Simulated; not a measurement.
## SiO$_{2}$: energy along a strain

SiO$_{2}$, I-42d, a = 4.925 Å, c = 7.287 Å. This isn't the usual stable structure of the compound. The program: LDA, PAW, 420 eV, Γ-centred 8×8×8 mesh on 6 atoms, Gaussian smearing 0.05 eV; no spin polarisation. Cell vectors (Å): -2.462 2.462 3.644; 2.462 -2.462 3.644; 2.462 2.462 -3.644. The cell is strained by x per cent times the pattern (1 0 0 0 0 0) in the order xx yy zz yz xz xy (engineering shears), with fractional coordinates held. y is the free energy over the start, V0 = 14.730 Å³/atom.

| x (%) | y (meV/atom) |
| --- | --- |
| -2.00 | ? |
| -1.50 | 3.14 |
| -1.00 | 1.39 |
| -0.50 | 0.35 |
| 0.00 | 0.00 |
| 0.50 | 0.32 |
| 1.00 | 1.32 |
| 1.50 | 2.97 |
| 1.75 | 4.02 |
| 2.00 | 5.24 |

Question: Fit y = c2 x² + c3 x³ to the other rows, get the stiffness along the pattern, and predict the missing energy.

Answer: Least squares on the rows shown. y = 1.358 x² − 0.02496 x³. The clamped-ion stiffness p·C·p = 2 × 13.58 eV × 160.2 / 14.730 Å³ = 295 GPa, which is C11 in these axes. At x = -2.00 the fit asked for gives 5.63 meV/atom. The run gave 5.59 meV/atom, so the fit is 0.04 meV/atom too high, a small miss on the scale of the series.

Cost: 10 of the runs behind this (LDA single point; inputs of 6 atoms) took 7.5 to 11 s of wall time each (median 7.7 s), on 1 to 2 threads of Intel Xeon 6975P-C (Granite Rapids) or Intel Xeon at 2.5 GHz (Skylake/Cascade Lake). The hosts were shared with other jobs. The program was a development build.
